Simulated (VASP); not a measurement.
Crystal: C3N4.

```
C N
1.0
     7.13454    0.00000    0.00000
    -3.56727    6.17869    0.00000
     0.00000    0.00000    7.03989
C N
12 16
Direct
  0.09519 0.54760 0.00000
  0.45240 0.90481 0.00000
  0.45240 0.54760 0.00000
  0.77938 0.55875 0.00000
  0.77938 0.22062 0.00000
  0.44125 0.22062 0.00000
  0.11247 0.22495 0.50000
  0.11247 0.88753 0.50000
  0.77505 0.88753 0.50000
  0.78640 0.21360 0.50000
  0.42720 0.21360 0.50000
  0.78640 0.57280 0.50000
  0.33333 0.66667 0.00000
  0.66843 0.00527 0.00000
  0.33684 0.33157 0.00000
  0.99473 0.66316 0.00000
  0.66667 0.33333 0.00000
  0.00195 0.32975 0.50000
  0.32779 0.99805 0.50000
  0.67026 0.67221 0.50000
  0.00000 0.00000 0.50000
  0.66667 0.33333 0.50000
  0.99473 0.33157 0.00000
  0.33684 0.00527 0.00000
  0.66843 0.66316 0.00000
  0.67026 0.99805 0.50000
  0.32779 0.32975 0.50000
  0.00195 0.67221 0.50000
```

The cell comes from a database or a generator and needn't be the stable form of this composition.

Base run:

```yaml
Program: VASP 6.6.1
Functional: r2SCAN
Potentials_or_basis: VASP PAW PBE potentials, release 64 (C, N)
Cutoff: 520 eV
k_mesh: 5 × 5 × 4
Occupations: fermi-dirac, width 0.02 eV
Spin: no spin polarisation
```

Its results: band gap on the k mesh 1.55 eV, indirect (least direct gap 1.70 eV); pressure -3.5 GPa; largest force 0.291 eV/Å.

Task: The run is repeated on the same cell with these changes: functional from r2SCAN to PBE; further incar settings from LREAL = Auto; ALGO = Normal; EDIFF = 1e-08; NBANDS = 84 to LREAL = Auto; ALGO = Fast; EDIFF = 1e-08; NBANDS = 84. What comes out?

Result: Band gap on the k mesh 1.14 eV, indirect (least direct gap 1.31 eV); pressure 0.0 GPa; largest force 0.062 eV/Å.

Caveats: an odd mesh through Γ misses points on the zone boundary, where band edges often lie; the PAW data sets were made with another functional, which shifts forces and pressure a little (some runs); this functional lacks dispersion, which binds the layers, so the pressure and a relaxed spacing across them are unreliable (some runs).

Time and hardware: of two timed runs behind this (inputs of 28 atoms), the shorter needed 9.9 min of wall time and the longer 50 min, on one MPI rank of Intel Xeon Platinum 8559C (Emerald Rapids). Launch command: `mpirun -np 1 vasp_std > vasp.out`. The hosts were shared with other jobs.
